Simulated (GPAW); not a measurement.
An input for GPAW 26.7.0 (Nd):

File run.py:

```python
from ase.calculators.mixing import SumCalculator
from ase.dft.bandgap import bandgap
from ase.io import read, write
from ase.units import Bohr, GPa
from dftd3.ase import DFTD3
from gpaw import GPAW, PW
from gpaw.elf import elf_from_dft_calculation

atoms = read('POSCAR')
atoms.set_initial_magnetic_moments([3.0])

calc = GPAW(mode=PW(800),
            xc='MGGA_X_TPSS+MGGA_C_TPSS',
            kpts={'size': (5, 5, 5), 'gamma': True},
            occupations={'name': 'fermi-dirac', 'width': 0.05},
            setups={'Nd': ':f,7.0'},
            nbands=18,
            convergence={'density': 1e-05, 'energy': 1e-05},
            symmetry={'symmorphic': False},
            maxiter=100,
            txt='gpaw.txt')
atoms.calc = SumCalculator([calc, DFTD3(damping='d3bj', params_tweaks=dict(method='tpss', atm=True))])
energy = atoms.get_potential_energy()
forces = atoms.get_forces()
stress = atoms.get_stress()
calc.write('gs.gpw')
write('result.traj', atoms)
print(f'Energy: {energy:.6f} eV')
print('Forces (eV/A):')
print(forces.round(4))
print('Stress (GPa):', (stress / GPa).round(3))
print('Moments:', calc.get_magnetic_moments().round(3))
print('Fermi level:', round(calc.get_fermi_level(), 4), 'eV')
print(f'Gap: {bandgap(calc)[0]:.4f} eV, direct: {bandgap(calc, direct=True)[0]:.4f} eV')

# fields on the real-space grid
write('density.cube', atoms, data=calc.get_pseudo_density() * Bohr**3)
write('potential.cube', atoms, data=calc.get_electrostatic_potential())
write('spin.cube', atoms, data=(calc.get_pseudo_density(spin=0) - calc.get_pseudo_density(spin=1)) * Bohr**3)
write('elf.cube', atoms, data=elf_from_dft_calculation(calc).data)

path = atoms.cell.bandpath('XGY,LGZ,NGM,RG', npoints=100, eps=1e-4)
bs_calc = calc.fixed_density(kpts=path, symmetry='off', nbands=28,
                             convergence={'bands': 'CBM+6.0', 'eigenstates': 1e-6}, txt='bands.txt')
bs = bs_calc.band_structure()
bs.write('bs.json')
print(f'Gap on the path: {bandgap(bs_calc)[0]:.4f} eV')
```

The input POSCAR:

```
Nd
1.0
    0.0207220000      2.5477420000      2.6316440000
    2.6303130000     -0.0007400000      2.6531060000
    2.6263560000      2.5652470000      0.0032170000
Nd
1
Direct
   -0.0037010000      0.0085360000     -0.0017360000
```

Potentials or basis: GPAW PAW data sets (gpaw-data 1.2.1), pw.

Launch:

```sh
$ OMP_NUM_THREADS=1 python run.py
```

Task: Does this run start?

Result: The run stopped without a result. It printed:

gpaw.txt:

```text
__  _  _
 | _ |_)|_||  |
 |__||  | ||/\| - 26.7.0

Input parameters:
  mode=PW(ecut=800.0),
  convergence={'density': 1e-05, 'energy': 1e-05},
  kpts=MonkhorstPack(size=(5, 5, 5), gamma=True),
  maxiter=100,
  nbands=18,
  occupations=Occupations(name='fermi-dirac', width=0.05),
  setups={'Nd': ':f,7.0'},
  symmetry=Symmetry(symmorphic=False),
  xc=XC(name='MGGA_X_TPSS+MGGA_C_TPSS')
```

On the terminal:

```text
<dir> UserWarning: Initial realspace grid (24,50,24) inconsistent with symmetries.
[... 27 lines left out ...]
AssertionError: Grid still not constistent with symmetries (24,50,24)
```

The GPAW run behind this lasted 1.4 s of wall time on one thread of Arm Neoverse V1. The host was shared with other jobs, which can slow a run.
